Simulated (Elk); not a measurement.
**Deep levels in YbSn**

```
Yb Sn
1.0
     3.47571    0.00000    0.00000
     0.00000    3.47571    0.00000
     0.00000    0.00000    4.51112
Yb Sn
1 1
Cartesian
  1.7379 1.7379 2.2556
  0.0000 0.0000 0.0000
```

Atoms are numbered in the order listed.

Conventional cell: a = 3.476 Å, b = 3.476 Å, c = 4.511 Å, α = 90.00°, β = 90.00°, γ = 90.00°. Around Yb (atom 1) lie 8 Sn at 3.34 Å and 4 Yb at 3.48 Å. Around Sn (atom 2) lie 8 Yb at 3.34 Å and 4 Sn at 3.48 Å.

The cell is the one relaxed in the Materials Project (mp-2806), not relaxed further here; entries there can be hypothetical.

Semilocal functionals without a Hubbard term describe localised f shells poorly; where the shell is localised, the real material differs.

Method: Elk 11.2.3 with local patches, DFT, PBE, all-electron APW+lo, Dirac cores, scalar-relativistic bands.

The runs use a Γ-centred 8×8×7 k mesh, Fermi–Dirac smearing of 0.0816 eV, R·Kmax = 8 on the mean sphere radius, lmax = 10, no spin polarisation; no run of a second program bears this one out, and levels, gaps and moments can depend on Elk's basis and start.

Levels are Kohn–Sham eigenvalues in eV below the Fermi level. Cores are solved by the Dirac equation on point nuclei, without Breit or QED terms; the bands are scalar-relativistic. These are initial-state values: measured binding energies are usually larger (except deep s levels of the heaviest atoms), while splittings and shifts carry over better.

Yb1 (sphere radius 2.80 bohr, 68.33 e inside): 1s 61167.0, 2s 10355.1, 2p1/2 9875.7, 2p3/2 8828.5, 3s 2332.5, 3p1/2 2121.2, 3p3/2 1898.89, 3d3/2 1539.78, 3d5/2 1491.23, 4s 457.14, 4p1/2 371.66, 4p3/2 321.31, 4d3/2 180.86, 4d5/2 171.68
Sn2 (sphere radius 2.60 bohr, 48.17 e inside): 1s 28991.1, 2s 4371.5, 2p1/2 4083.0, 2p3/2 3852.3, 3s 839.87, 3p1/2 722.68, 3p3/2 680.56, 3d3/2 473.52, 3d5/2 464.83, 4s 129.09

**Question.** What are the spin–orbit splittings of the core shells of Yb1?

**Answer.** 2p 1047.2 eV, 3p 222.3 eV, 3d 48.5 eV, 4p 50.4 eV, 4d 9.2 eV.

The Elk run behind this (2 atoms in its input) took 2.3 min of wall time on one thread (processor not recorded). Launch command: `OMP_NUM_THREADS=1 elk`.
